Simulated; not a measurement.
# Straining Co2Ge

All numbers below come from an electronic-structure code, DFT PBEsol, scalar-relativistic, plane waves, PAW. Run with 420 eV cutoff, 12×12×8 k-mesh, Gaussian smearing of 0.10 eV, no spin polarisation.

The relaxed crystal:

```
Co Ge
1.0
     3.94742    0.00000    0.00000
    -1.97371    3.41856    0.00000
     0.00000    0.00000    4.93151
Co Ge
4 2
Direct
  0.66667 0.33333 0.25000
  0.00000 0.00000 0.50000
  0.00000 0.00000 0.00000
  0.33333 0.66667 0.75000
  0.33333 0.66667 0.25000
  0.66667 0.33333 0.75000
```

Deformation: c alone is stretched, the rest of the cell is held and the atoms relax, all within the symmetry that the strain leaves. Energies are extrapolated to zero smearing.

```tsv
strain (%)	ΔE (meV/atom)	a (Å)	b (Å)	c (Å)
-3.0	14.1	3.947	3.947	4.784
-2.0	6.0	3.947	3.947	4.833
-1.0	1.4	3.947	3.947	4.882
+0.0	0.0	3.947	3.947	4.932
+1.0	1.4	3.947	3.947	4.981
+2.0	5.5	3.947	3.947	5.030
+3.0	11.8	3.947	3.947	5.079
```

(1) What stiffness (1/V) d²E/dε² at zero strain does a cubic fit over all points give?

Answers

(1) A cubic fit gives (1/V) d²E/dε² = 416 GPa at zero strain (the elastic constant along c at held a and b).

Run times: 7 of the runs behind this (PBEsol single point; inputs of 6 atoms) took 12 to 24 s of wall time each (median 17 s), on one thread of Intel Xeon 6975P-C (Granite Rapids) or virtual AMD Turin (Zen 5). The hosts were shared with other jobs. The program was a development build.
